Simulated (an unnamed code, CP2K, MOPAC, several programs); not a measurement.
Energy against volume for a 7-atom cell of K₄BeAs₂ started from a crystallographic database, at fixed shape and fractional coordinates, computed by several methods (PBE and r2SCAN, where shown, with plane waves in the unnamed code); the cell shown is that of r2SCAN. With free coordinates or axes held, a curve is too stiff, and on another method's shape its minimum isn't the method's own volume. It is trigonal, R-3m (No. 166); a = 5.675 Å, c = 25.861 Å in the conventional setting, 34.35 Å³ an atom. K has 3 As at 3.42 Å and 3 Be at 3.46 Å; K has 4 As at 3.32–3.47 Å; Be has 2 As at 2.07 Å and 6 K at 3.46 Å; As has 1 Be at 2.07 Å and 7 K at 3.32–3.47 Å. Calculated for a static, non-magnetic cell. Energies count from each curve's lowest point; fits are third-order Birch-Murnaghan.

```
K Be As
1.0
     2.83746    1.63821    8.62047
    -2.83746    1.63821    8.62047
     0.00000   -3.27642    8.62047
K Be As
4 1 2
Direct
  0.37603 0.37603 0.37603
  0.62397 0.62397 0.62397
  0.20854 0.20854 0.20854
  0.79146 0.79146 0.79146
  0.00000 0.00000 0.00000
  0.08002 0.08002 0.08002
  0.91998 0.91998 0.91998
```

r2SCAN, on the shape of its own relaxed cell:

| V (Å³/atom) | E (meV/atom) |
| --- | --- |
| 32.286 | 9.08 |
| 33.316 | 2.15 |
| 34.347 | 0.00 |
| 35.377 | 1.94 |
| 36.407 | 7.41 |

V₀ = 34.35 Å³ an atom and B₀ = 21 GPa.

Problem. PBE, on the shape of its own relaxed cell, gives
```
V (Å³/atom)  E (meV/atom)
     32.981          8.46
     34.034          2.00
     35.087          0.00
     36.139          1.83
     37.192          6.96
```
What equilibrium volume and bulk modulus follow?

Solution. V₀ = 35.08 Å³ an atom and B₀ = 19 GPa.

light PBE (260 eV, its own mesh), on the shape of the cell shown:

| V (Å³/atom) | E (meV/atom) |
| --- | --- |
| 31.599 | 18.20 |
| 32.973 | 9.47 |
| 34.347 | 4.71 |
| 35.720 | 0.00 |
| 37.094 | 7.76 |
| 38.468 | 15.26 |

The points scatter about a smooth fit, as a low cutoff and a light mesh can make them, so no fit is quoted.

PM7 (MOPAC), on the shape of the cell shown, as a cluster of 84 atoms at the zone centre:
```csv
V (Å³/atom),E (meV/atom)
30.225,0.00
32.286,16.14
34.347,66.74
36.407,143.30
38.468,233.36
```
The lowest point is an end point, so the minimum isn't bracketed.

PBE/SZV (CP2K), on the shape of the cell shown:
```tsv
V (Å³/atom)	E (meV/atom)
30.225	210.89
32.286	119.61
34.347	56.85
36.407	21.10
38.468	0.00
```
This method gives a far smaller gap than DFT in a full basis, or none.
The lowest point is an end point, so the minimum isn't bracketed.

Spin-orbit coupling is left out.

Wall time of the runs, where recorded: PBE single point in the unnamed code (11 runs, 7 atoms), 0.7 to 3.4 s each on 2 threads; r2SCAN single point in the unnamed code (5 runs, 7 atoms), 8.4 to 9.5 s each on 2 threads. They ran on Arm Neoverse V2. Each time covers all that its run computed. The hosts were shared, and the unnamed code was a development build.
